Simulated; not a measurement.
Calculated gradients around a point defect for HgF2 with an F vacancy

Defect: an F vacancy, cell charge +1, 23 atoms; a supercell of HgF2 (fluorite type, Fm-3m) built from a computed structure from the Materials Project (it need not be an observed phase), with the ions relaxed around the defect (PBE).

```cif
data_Hg8F15
_symmetry_space_group_name_H-M 'F-43m'
_symmetry_Int_Tables_number 216
_cell_length_a 11.1127
_cell_length_b 11.1127
_cell_length_c 11.1127
_cell_angle_alpha 90.000
_cell_angle_beta 90.000
_cell_angle_gamma 90.000
loop_
_atom_site_label
_atom_site_type_symbol
_atom_site_symmetry_multiplicity
_atom_site_Wyckoff_symbol
_atom_site_fract_x
_atom_site_fract_y
_atom_site_fract_z
Hg1 Hg 16 e 0.3757 0.1243 0.3757
Hg4 Hg 16 e 0.8779 0.8779 0.6221
F9 F 24 f 0.0000 0.7512 0.0000
F15 F 4 c 0.2500 0.2500 0.2500
F16 F 4 a 0.5000 0.0000 0.5000
F17 F 24 g 0.7500 0.9856 0.7500
F23 F 4 b 0.0000 0.5000 0.0000
```

One atom of each set is listed; the run and its k-mesh use a cell of 23 atoms with edges of 7.86, 7.86, 7.86 Å.

The vacancy sits at fractional position (0.7500, 0.7500, 0.7500).

Method: Kohn–Sham DFT, PBE, plane waves and PAW, scalar-relativistic, 420 eV cutoff, Γ-centred 3×3×3 k-points, Fermi–Dirac smearing 0.01 eV, cell charge +1.

C_Q = eQV_zz/h, which is 24.18 MHz for Q = 1 b and V_zz = 10²¹ V/m²; η = (V_xx − V_yy)/V_zz.

Moments used: Q(201Hg) = 387.0 mb. A dash for C_Q marks nuclei without such a moment.

Problem. What gradients do the nuclei at and around the defect feel?

Solution. The run is not spin-polarised.

```csv
site,atoms alike,distance (Å),V_zz (10²¹ V/m²),η,C_Q (MHz)
Hg4,4,2.46,8.57,0.00,80.2
F17,6,2.62,-3.56,0.39,–
F9,6,3.93,0.77,0.81,–
Hg1,4,4.60,-0.75,0.00,-7.04
F16,1,4.81,0.00,–,–
F23,1,4.81,0.00,–,–
F15,1,5.56,0.00,–,–
```

In the pure host every site is cubic and has no gradient, so all of these come from the defect and its images.

The defect repeats with the cell of 23 atoms, so it feels its images. F9, Hg1, F16, F23 and F15 lie about as near to a second image as to the first, so V_zz and η there (zeros too) aren't those beside a lone defect. A uniform background compensates the cell's charge. Spin–orbit coupling is left out, which by the program's warning shifts gradients at and beside heavy atoms such as Hg by some per cent, and by up to a factor of two. With a gap of 0.7 eV on this mesh, small gradients can still move by 0.1 × 10²¹ V/m² or more as the k-mesh gets denser.

The relaxation (4 steps) took 52 s of wall time (52 s of CPU time) and 0.85 GiB at its peak, on 1 thread of Intel Xeon Platinum 8488C (Sapphire Rapids) (x86_64; 4 cores open to the job, memory cap 3.0 GiB, no GPU), a shared host with a load of 0.3 a core.
